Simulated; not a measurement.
Density of states of Ag3Sb (Pmm2, a = 3.309 Å, b = 4.673 Å, c = 5.098 Å, α = 90.00°, β = 90.00°, γ = 90.00°), in states per eV and primitive cell, averaged over bins of 0.3 eV. Level of theory: DFT r2SCAN, scalar-relativistic, plane waves, PAW.

Plane waves to 500 eV, a k mesh through Γ of 14×10×8 on the computed 4-atom cell and Gaussian smearing (0.10 eV); no spin polarisation.

The cell is relaxed at this level. The states (both spins) are summed by tetrahedra on a 21×15×12 mesh at the self-consistent density. Energies are bin centres; the table starts no lower than −8 eV and ends at 6 eV, or lower where the solved bands end.

It is a metal at this level.

```csv
E − E_F (eV),total,Ag 4d,Sb 5p,Ag 5s,Sb 5s
-7.10,0.16,0.04,0.06,0.06,0.00
-6.80,0.97,0.32,0.34,0.29,0.01
-6.50,3.76,2.01,0.96,0.72,0.04
-6.20,8.37,6.32,1.22,0.76,0.03
-5.90,9.05,8.01,0.51,0.47,0.03
-5.60,12.21,11.39,0.49,0.25,0.03
-5.30,12.06,11.21,0.48,0.27,0.04
-5.00,10.32,9.57,0.43,0.23,0.03
-4.70,12.19,11.56,0.32,0.22,0.04
-4.40,13.69,13.16,0.22,0.19,0.07
-4.10,11.57,11.05,0.18,0.18,0.12
-3.80,7.37,7.00,0.14,0.12,0.08
-3.50,1.68,1.26,0.19,0.16,0.05
-3.20,2.44,1.38,0.59,0.33,0.10
-2.90,1.98,0.90,0.56,0.33,0.14
-2.60,1.48,0.52,0.57,0.23,0.10
-2.30,1.34,0.45,0.57,0.21,0.06
-2.00,1.32,0.39,0.59,0.22,0.06
-1.70,1.30,0.33,0.60,0.24,0.07
-1.40,1.21,0.27,0.56,0.24,0.07
-1.10,1.28,0.24,0.58,0.29,0.08
-0.80,1.37,0.22,0.58,0.36,0.08
-0.50,1.37,0.18,0.54,0.39,0.07
-0.20,1.27,0.16,0.52,0.34,0.06
0.10,1.04,0.13,0.46,0.28,0.05
0.40,1.12,0.12,0.48,0.31,0.06
0.70,1.24,0.13,0.55,0.34,0.05
1.00,1.09,0.10,0.52,0.29,0.03
1.30,1.02,0.07,0.41,0.33,0.05
1.60,0.89,0.05,0.26,0.38,0.04
1.90,1.15,0.06,0.29,0.52,0.04
2.20,1.56,0.08,0.39,0.69,0.03
2.50,1.69,0.08,0.43,0.73,0.03
2.80,1.58,0.06,0.42,0.63,0.02
3.10,1.80,0.07,0.47,0.70,0.01
3.40,1.92,0.07,0.45,0.76,0.01
3.70,1.59,0.05,0.32,0.61,0.01
4.00,1.54,0.04,0.24,0.52,0.01
4.30,1.71,0.04,0.20,0.45,0.01
4.60,1.49,0.03,0.17,0.40,0.01
4.90,1.48,0.02,0.16,0.39,0.00
5.20,1.62,0.02,0.15,0.38,0.00
5.50,1.54,0.02,0.13,0.32,0.00
5.80,1.39,0.02,0.10,0.25,0.00
```

The columns after the total are the Löwdin projections on the occupied valence shells of the potentials. The rest of the total lies in shells that are empty in the free atom, which aren't projected, and between the atoms.

Spin-orbit coupling is left out, which matters for the bands of heavy elements.

Cost: 1 run of about 4.4 core-minutes, on Intel Xeon 6975P-C (Granite Rapids) (shared hosts).